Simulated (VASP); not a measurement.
The system is InCo3N.

```
In Co N
1.0
     3.82710    0.00000    0.00000
     0.00000    3.82710    0.00000
     0.00000    0.00000    3.82710
In Co N
1 3 1
Direct
  0.00000 0.00000 0.00000
  0.00000 0.50000 0.50000
  0.50000 0.00000 0.50000
  0.50000 0.50000 0.00000
  0.50000 0.50000 0.50000
```

The cell comes from a database or a generator and needn't be the stable form of this composition.

```yaml
Program: VASP 6.6.1
Task: single point
Functional: PBE
Potentials_or_basis: VASP PAW PBE potentials, release 64 (In_d, Co, N)
Cutoff: 520 eV
k_mesh: 7 × 7 × 7
Occupations: fermi-dirac, width 0.05 eV
Spin: collinear spin, ferromagnetic start
Starting_moments: "[0.0, 2.0, 2.0, 2.0, 0.0] μB"
```

On this cell: pressure 3.3 GPa; largest force zero by symmetry; net moment 2.78 μB per cell; site moments In -0.05; Co +0.93; N +0.10 μB; band gap on the k mesh none (metal or under the smearing width).

The same run follows on a disturbed copy (atoms moved at random, drawn with an rms of 0.05 Å):

```xyz
5
Lattice="3.8271 0.0000 0.0000 0.0000 3.8271 0.0000 0.0000 0.0000 3.8271" Properties=species:S:1:pos:R:3 pbc="T T T"
In   -0.0111    0.0123   -0.0469
Co    0.0025    1.9126    1.8873
Co    1.9389   -0.0360    1.9574
Co    1.8592    1.8865   -0.0325
N     1.8858    1.9493    1.9326
```

What does the disturbed cell give?

The energy (extrapolated to zero smearing) moves by +17.3 meV/atom; pressure 4.3 GPa; largest force 1.019 eV/Å; net moment 2.75 μB per cell; site moments In -0.05; Co +0.93, +0.91, +0.92; N +0.10 μB; band gap on the k mesh none (metal or under the smearing width).

Forces on the atoms (eV/Å):
```
In  -0.047 -0.167  0.529
Co  -0.354 -0.004 -0.074
Co  -0.224  0.777 -0.547
Co   0.313  0.169  0.675
N    0.312 -0.776 -0.583
```

Stress tensor (GPa, compression positive):
```
 4.00  0.20  0.25
 0.20  4.73 -0.04
 0.25 -0.04  4.18
```

Of two timed runs behind this (PBE single point; inputs of 5 atoms), the shorter took 59 s of wall time and the longer 8.5 min, on one MPI rank of Intel Xeon Platinum 8559C (Emerald Rapids). Launch command: `mpirun -np 1 vasp_std > vasp.out`. The hosts were shared, so the times are rough.
